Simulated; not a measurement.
NiH: what relativity and spin–orbit coupling change

```xyz
2
Lattice="0.0000 1.8387 1.8387 1.8387 0.0000 1.8387 1.8387 1.8387 0.0000" Properties=species:S:1:pos:R:3 pbc="T T T"
Ni    0.0000    0.0000    0.0000
H     1.8387    1.8387    1.8387
```

Atom numbers follow the list: Ni1, H2.

The conventional cell has a = 3.677 Å, b = 3.677 Å, c = 3.677 Å, α = 90.00°, β = 90.00°, γ = 90.00°. Around Ni (atom 1) lie 6 H at 1.84 Å. H (atom 2) is surrounded by 6 Ni at 1.84 Å.

The cell is the one relaxed in the Materials Project (mp-24719), not relaxed further here; entries there can be hypothetical.

Spin polarisation is left out, and whether a magnetic state lies lower isn't shown here.

One fixed cell is solved with LDA by PAW with the default files under different relativistic treatments. Pressure is positive in compression.

Sampling and basis: a Γ-centred 15×15×15 k mesh, Fermi–Dirac smearing of 0.05 eV, cutoff 420 eV, no spin polarisation; the PAW files were made with PBE, and the program remakes their frozen cores for this functional.

```tsv
setting	P (GPa)	lowest level at Γ above −25 eV, from the valence-band top or, without a gap, the Fermi level (eV)
scalar-relativistic	-7.69	-12.52
with spin–orbit coupling	-7.63	-12.53
```

Run times: of two timed runs behind this (inputs of 2 atoms), the shorter took 13 s of wall time and the longer 23 s, on one thread (processor not recorded). The program was a development build.
